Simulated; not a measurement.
Crystal: TlF.

```
Tl F
1.0
     0.00000    2.74750    3.04000
     2.59000    0.00000    3.04000
     2.59000    2.74750    0.00000
Tl F
1 1
Direct
  0.00000 0.00000 0.00000
  0.50000 0.50000 0.50000
```

Base run:

- Program: an electronic-structure code
- Functional: RPBE
- Potentials or basis: built-in PAW
- Cutoff: 420 eV (not typed: the program's choice for these potentials)
- k mesh: 8 × 8 × 8
- Occupations: gaussian, width 0.05 eV
- Spin: no spin polarisation

Its results: band gap on the k mesh 2.08 eV, direct; pressure 6.6 GPa.

The run is repeated on the same cell with these changes: functional from RPBE to PBEsol; occupations from gaussian, width 0.05 eV to gaussian, width 0.02 eV. What comes out?

Band gap on the k mesh 1.81 eV, direct; pressure 0.7 GPa.

Caveats: spin-orbit coupling is left out, which as a rule narrows the gap of such compounds by several tenths of an eV; the PAW data sets come from PBE, with cores solved anew for the run's functional, which leaves a small shift of forces and pressure.

A k mesh can miss the band edges.

Wall-clock times with 2 atoms in the input: PBEsol single point, 2.4 s; RPBE single point, 2.5 s. They ran on 2 threads of Intel Xeon Platinum 8259CL (Skylake/Cascade Lake). Each time covers all that its run computed. The hosts were shared with other jobs. The program was a development build.
